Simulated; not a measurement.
Cu: the effect of functional

Cu:

```xyz
2
Lattice="2.4998 0.0000 0.0000 -1.2499 2.1649 0.0000 0.0000 0.0000 4.0570" Properties=species:S:1:pos:R:3 pbc="T T T"
Cu    1.2499    0.7216    3.0427
Cu    0.0000    1.4433    1.0142
```

This isn't the form of Cu at room conditions, which is fcc.

The cell isn't the ideal one: volume scaled by 0.96.

Alike in all runs:

| Item | Value |
| --- | --- |
| Program | unnamed code |
| Task | single point |
| Potentials or basis | all-electron LAPW, scalar-relativistic |
| Basis error allowed | 0.001 eV/atom |
| k mesh | 12 × 12 × 7 |
| Occupations | fermi-dirac, width 0.05 eV |
| Spin | no spin polarisation |

Question: One run gave: pressure -1.2 GPa. Which functional did it use?
A. LDA
B. r2SCAN
C. PBEsol

Answer: A.

```tsv
functional	cutoff	pressure (GPa)
LDA	314 eV (chosen from the basis error)	-1.2
PBEsol	313 eV (chosen from the basis error)	5.8
r2SCAN	313 eV (chosen from the basis error)	7.6
```

Runs at the PBE level aren't shown here.

Wall-clock times with 2 atoms in the input: PBEsol single point, 11 s; LDA single point, 11 s; r2SCAN single point, 13 s. They ran on one thread of AMD EPYC 7R43 (Zen 3). The times give a sense of scale, and aren't a controlled comparison. The hosts were shared with other jobs. The program was a development build.
